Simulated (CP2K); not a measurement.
Fe:

```
Fe
1.0
     2.49935    0.00000    0.00000
    -0.83312    2.35641    0.00000
    -0.83312   -1.17820    2.04071
Fe
1
Direct
  0.00000 0.00000 0.00000
```

Program: CP2K 2026.2. Alike in all runs: task band structure; spin collinear, ferromagnetic start; cell as given; k mesh 13 × 13 × 13.

Question: Order these runs on this cell by their pressure, lowest first.
A. level LDA; potentials or basis GTH_POTENTIALS Fe GTH-PADE-q16; TZVP-MOLOPT-PBE-GTH basis; smearing fermi-dirac 0.01 eV; EPS_DEFAULT 1.0E-9; NGRIDS 5; basis sets Fe TZVP-MOLOPT-PBE-GTH-q16; potentials Fe GTH-PADE-q16 of GTH_POTENTIALS; points a segment of the path (NPOINTS) 6
B. level PBE; potentials or basis POTENTIAL_UZH Fe GTH-PBE-q16; TZVP-MOLOPT-PBE-GTH basis; smearing fermi-dirac 0.05 eV; EPS_DEFAULT 1.0E-9; NGRIDS 4; basis sets Fe TZVP-MOLOPT-PBE-GTH-q16; potentials Fe GTH-PBE-q16 of POTENTIAL_UZH; points a segment of the path (NPOINTS) 8
C. level r2SCAN; potentials or basis POTENTIAL_UZH Fe GTH-SCAN-q16; TZVP-MOLOPT-SCAN-GTH basis; smearing fermi-dirac 0.1 eV; EPS_DEFAULT 1.0E-10; NGRIDS 4; basis sets Fe TZVP-MOLOPT-SCAN-GTH-q16; potentials Fe GTH-SCAN-q16 of POTENTIAL_UZH; points a segment of the path (NPOINTS) 6
D. level PBEsol; potentials or basis POTENTIAL_UZH Fe GTH-PBE-q16; TZVP-MOLOPT-PBE-GTH basis; smearing fermi-dirac 0.1 eV; EPS_DEFAULT 1.0E-9; NGRIDS 5; basis sets Fe TZVP-MOLOPT-PBE-GTH-q16; potentials Fe GTH-PBE-q16 of POTENTIAL_UZH; points a segment of the path (NPOINTS) 6

Answer: A (-18.6 GPa), D (-12.5 GPa), B (-3.4 GPa), C (1.8 GPa).

Caveats: the basis of atomic orbitals isn't converged, which shifts pressures, moduli and gaps; the potentials were made for another functional, which shifts forces and pressure (some runs).

Wall time of the runs: LDA band structure, 5.1 min; PBE band structure, 8.2 min; PBEsol band structure, 9.7 min; r2SCAN band structure, 16 min. They ran on 2 threads of Arm Neoverse V1. Launch command: `OMP_NUM_THREADS=2 cp2k.psmp -i fe_bands.inp -o fe_bands.out`. Each time covers all that its run computed. The hosts were shared with other jobs.
